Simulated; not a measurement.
Input and command of a calculation (plane waves; scalar-relativistic PAW potentials unless the input names others):

```yaml
crystal:
  lattice:
    - [0.0, 2.3497438232, 2.3497438232]
    - [2.3497438232, 0.0, 2.3497438232]
    - [2.3497438232, 2.3497438232, 0.0]
  atoms:
    - { symbol: na, position: [0.0, 0.0, 0.0] }
    - { symbol: F, position: [0.5, 0.5, 0.5] }
basis:
  ecutwfc: 420
kpoints:
  mp_grid: { grid: [8, 8, 8] }
hamiltonian:
  xc: pbe
scf:
  occupations: { method: gaussian, width: 0.02 }
  max_iter: 50
output:
  forces: true
  eigenvalues: true
  stress: true
```

```bash
dft run input.yaml --threads 1 --pin off --max-ram 2560MiB --backend cpu --events-out ev --progress --plain --runs-dir out
```

Task: What will the program do with this input?

Result: The program refuses it, because of an unknown element (crystal.atoms[0].symbol: "Na" → "na"). With the sound run's settings it is accepted.

Abridged log:
```
Error: YAML parse error: error: line 7 column 17: `na` is not an element symbol (H … Og, case-exact)
 --> <input>:7:17
  |
5 |     - [2.3497438232, 2.3497438232, 0.0]
6 |   atoms:
7 |     - { symbol: na, position: [0.0, 0.0, 0.0] }
  |                 ^ `na` is not an element symbol (H … Og, case-exact)
8 |     - { symbol: F, position: [0.5, 0.5, 0.5] }
9 | basis:
  |
```